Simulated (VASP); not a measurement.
Input of a VASP 6.6.1 run:

Contents of INCAR:

```
ALGO = Fast ; EDIFF = 1E-7
ENCUT = 520 ; GGA = PS
ISIF = 2 ; ISMEAR = 0
LASPH = T ; LCHARG = F
LREAL = F ; LWAVE = F
NBANDS = 17 ; NELM = 100
PREC = Accurate ; SIGMA = 0.05
```

The input KPOINTS:

```
k-points
0
Gamma
  8 8 8
```

The input POSCAR:

```
TlI
1.0
    0.0000000000      3.5210311964      3.5210311964
    3.5210311964      0.0000000000      3.5210311964
    3.5210311964      3.5210311964      0.0000000000
Tl I
1 1
Direct
    0.0000000000      0.0000000000      0.0000000000
    0.4467485547      0.4467485547      0.5532514453
```

Potentials or basis: VASP PAW PBE potentials, release 64 (Tl_d, I).

The run is started by

```console
$ cat potpaw_PBE.64/Tl_d/POTCAR potpaw_PBE.64/I/POTCAR > POTCAR
$ mpirun -np 1 vasp_std > vasp.out
```

Question: Estimate the largest force.

Answer: 0.348 eV/Å.

Question: Predict the pressure.

Answer: -0.4 GPa.

Stress tensor (GPa, compression positive):
```
-0.99  0.00  0.00
 0.00 -0.99  0.00
 0.00  0.00  0.73
```

Caveat: the PAW data sets were made with another functional, which shifts forces and pressure a little.

Run time: the PBEsol single point behind this (2 atoms in its input) needed 42 s of wall time on one MPI rank of Intel Xeon Platinum 8559C (Emerald Rapids). The host was shared with other jobs.
